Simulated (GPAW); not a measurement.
Runs of GPAW 26.7.0 on TiS2. The structure is trigonal, space group P-3m1 (No. 164). Conventional cell: a = 3.412 Å, b = 3.412 Å, c = 5.695 Å, α = 90.00°, β = 90.00°, γ = 120.00°. Around Ti (site symmetry -3m) lie 6 S at 2.43 Å. S (site symmetry 3m) has 3 Ti at 2.43 Å as nearest neighbours. 

```csv
task,level,potentials or basis,cell,k mesh,cutoff (eV),maxiter,optimizer,fmax,max steps,band path,gap on the mesh (eV),pressure (GPa),largest force (eV/Å)
relaxation of cell and atoms,PBE+D3(BJ),"GPAW PAW data sets (gpaw-data 1.2.1), pw",relaxed,6 × 6 × 4,600,150,LBFGS,0.05 eV/Å,100,-,none,-0.1,0.01
band structure,BEEF-vdW,"GPAW PAW data sets (gpaw-data 1.2.1), pw",as given,6 × 6 × 4,600,150,-,-,-,"GMKGALHA,LM,KH",-,-,0.05
single point,PBE,"GPAW PAW data sets (gpaw-data 1.2.1), pw",as given,7 × 7 × 4,500,120,-,-,-,-,none,0.6,0.09
band structure,SCAN,"GPAW PAW data sets (gpaw-data 1.2.1), pw",as given,6 × 6 × 4,600,150,-,-,-,"GMKGALHA,LM,KH",(b),-0.5,(a)
band structure,SOGGA,"PAW data sets generated in the run's folder for this functional, pw",as given,6 × 6 × 4,600,150,-,-,-,"GMKGALHA,LM,KH",-,(c),0.22
```

Alike in all rows: no spin polarisation; smearing fermi-dirac 0.05 eV.

Task: Estimate the missing entries.

Result: (a) 0.32; (b) 0.11; (c) -3.6.

Caveats: the PAW data sets were made with another functional, which shifts forces and pressure a little (some runs); the real-space grid changes only in steps as the cell moves (some runs); pairwise dispersion overbinds metals, which lowers pressure and volume (some runs); the cutoff is short for stress and forces, so pressures can be off by a GPa or more (some runs).

A gap of «none» marks a metal or a gap under the smearing width.

Wall-clock times with 3 atoms in the input: PBE single point, 20 s; SOGGA band structure, 41 s; BEEF-vdW band structure, 48 s; PBE+D3(BJ) cell relaxation, 2.2 min; SCAN band structure, 2.6 min. They ran on one thread of Arm Neoverse V1 or Intel Xeon at 2.6 GHz (Ice Lake). Each time covers all that its run computed. The hosts were shared, so the times are rough.
